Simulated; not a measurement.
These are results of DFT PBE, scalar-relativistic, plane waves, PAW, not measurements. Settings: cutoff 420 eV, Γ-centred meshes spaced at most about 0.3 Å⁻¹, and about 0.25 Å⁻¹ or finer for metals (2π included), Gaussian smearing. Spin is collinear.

Temperature and zero-point effects are left out.

Question: Order these relaxed structures of FeBiO3 by energy, lowest first, with the energy over the lowest of them.
A.
(parallel moments up to 3.3 μB)
Space group R3:H (No. 146). a = 5.977 Å, b = 5.977 Å, c = 12.834 Å, α = 90.00°, β = 90.00°, γ = 120.00°
```
atom  site  symmetry       x       y       z
  Fe    3a        3. 0.3333  0.6667  0.9323
  Bi    3a        3. 0.3333  0.6667  0.6876
   O    9b         1  0.2592  0.3349  0.9425
```

B.
(parallel moments up to 2.5 μB)
Space group Pm-3m (No. 221). a = 3.860 Å, b = 3.860 Å, c = 3.860 Å, α = 90.00°, β = 90.00°, γ = 90.00°
```json
{"atom": "Fe", "site": "1b", "symmetry": "m-3m", "x": "0.5000", "y": "0.5000", "z": "0.5000"}
{"atom": "Bi", "site": "1a", "symmetry": "m-3m", "x": "0.0000", "y": "0.0000", "z": "0.0000"}
{"atom": "O", "site": "3c", "symmetry": "4/mm.m", "x": "0.5000", "y": "0.5000", "z": "0.0000"}
```

Answer: B (0 meV/atom), A (171 meV/atom). Forms: B cubic perovskite type, Pm-3m; A R3. Counting O atoms around Bi and Fe (those within 1.25 times the shortest such distance or 1.15 times the sum of covalent radii; the shortest distance is added where it is long for a bond): B has Fe 6, Bi 12 from 2.7 Å; A has Fe 3, Bi 3. Origin: A, reached from a Materials Project cell; B, reached from a cell as deposited in COD. The lowest form computed isn't among them: it has the lithium niobate type, space group R3c (No. 161), 12.8 Å³/atom, is reached from a Materials Project cell and lies 176 meV/atom below the best shown.

These runs have no spin–orbit coupling, which can matter for Bi. In such compounds of Fe a zero gap at this level may well be an artefact, since no Hubbard U is applied. Another magnetic order may lie lower. Cells relaxed within their symmetry can be saddle points. Some types were kept out of the candidates beforehand, so the set may lack a known form.
